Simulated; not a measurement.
LiPb: stiffness from a series of strains

```xyz
2
Lattice="2.4935 1.4396 2.0627 -2.4935 1.4396 2.0627 0.0000 -2.8792 2.0627" Properties=species:S:1:pos:R:3 pbc="T T T"
Li    0.0000    0.0000    3.0940
Pb    0.0000    0.0000    0.0000
```

Atoms are numbered in the order listed.

The cell is COD entry 1523130, as deposited and not checked against the literature; nothing was relaxed.

No spin–orbit coupling, which matters for the heavy atoms here.

Level of theory: DFT, PBEsol, all-electron LAPW, scalar-relativistic.

Settings: a Γ-centred 10×10×10 k mesh, Fermi–Dirac smearing of 0.03 eV, basis error target 1 meV/atom, no spin polarisation.

The strain is applied along the Cartesian axes of the cell as listed (the other components stay zero). Fractional coordinates are held (clamped ions).

σ is the change of stress from the unstrained cell, whose pressure is -1.01 GPa (positive in compression); in σ tension is positive, so slopes are stress–strain coefficients at that pressure. In a metal the k mesh adds noise.

Only quantities that a quadratic follows smoothly over the whole series are listed; rougher ones are left out.

```
    εzz  σzz (GPa)  σxx (GPa)
-0.0200      -1.03      -0.51
 0.0000       0.00       0.00
 0.0100       0.49       0.21
 0.0200       0.96       0.39
```

Q: Fit the series and read off the stiffness at zero strain.

A: Least-squares fits y = p0 + p1 x + p2 x² to the rows give σzz (GPa): p1 = 49.8, p2 = -89; σxx (GPa): p1 = 22.5, p2 = -150. So C33 = 50 GPa and C13 = 22 GPa, for these axes.

Q: One run, at εzz = -0.0100, is withheld. Predict its row.

A: The fits give -0.51, -0.24; the run gave -0.50, -0.24.

Run times: 5 timed runs behind this (inputs of 2 atoms) took 15 to 19 s of wall time each (median 16 s), on one thread of Arm Neoverse V2. Launch command: `dft run input.yaml --threads 1 --pin off --max-ram 3072MiB --backend cpu --events-out ev --progress --plain --runs-dir out`. The hosts were shared, so the times are rough. The program was a development build.
